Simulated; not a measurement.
## Y2In: strain energy, fitted

Y2In, P6_3/mmc, a = 5.327 Å, c = 6.653 Å. The structure is a COD entry; whether it is the stable form wasn't checked. The program: PBEsol, PAW, 420 eV, Γ-centred 12×12×6 mesh on 6 atoms, Gaussian smearing 0.10 eV; no spin polarisation. Series: equal strain along all axes, cell held, atoms fixed by symmetry; x is the strain in per cent. y is the free energy over the unstrained cell, V0 = 27.252 Å³/atom.

| x (%) | y (meV/atom) |
| --- | --- |
| -4.5 | ? |
| -3.0 | 44.24 |
| -1.5 | 10.60 |
| 0.0 | 0.00 |
| 1.5 | 9.72 |
| 3.0 | 37.20 |
| 4.5 | 80.17 |

Task: Fit y = c2 x² + c3 x³ to the other rows, turn c2 into a modulus, and predict the missing energy.

Result: Least squares on the rows shown. y = 4.5297 x² − 0.12735 x³. In eV per unit strain² c2 is 45.30; the stiffness is B for this strain (E = 9/2 B V0 ε², shape held): 2 × 45.30 × 160.2 / (9 × 27.252) = 59 GPa. At x = -4.5 the fit asked for gives 103.33 meV/atom. The run gave 103.84 meV/atom, so the fit is 0.51 meV/atom too low, 0.49 % of the span of the series, against an rms of 0.07 meV/atom on the fitted rows. The row lies outside the fitted range. With a term in x⁴ added, a fit to the same known rows predicts 103.92 meV/atom, so most of the miss is curvature that the known rows already hold.

Cost: 7 of the runs behind this (PBEsol single point; inputs of 6 atoms) took 20 to 33 s of wall time each (median 23 s), on one thread of Intel Xeon Platinum 8488C (Sapphire Rapids). Launch command: `dft run input.yaml --threads 1 --pin off --max-ram 2560MiB --backend cpu --events-out ev --progress --plain --runs-dir out`. The hosts were shared, and the program was a development build.
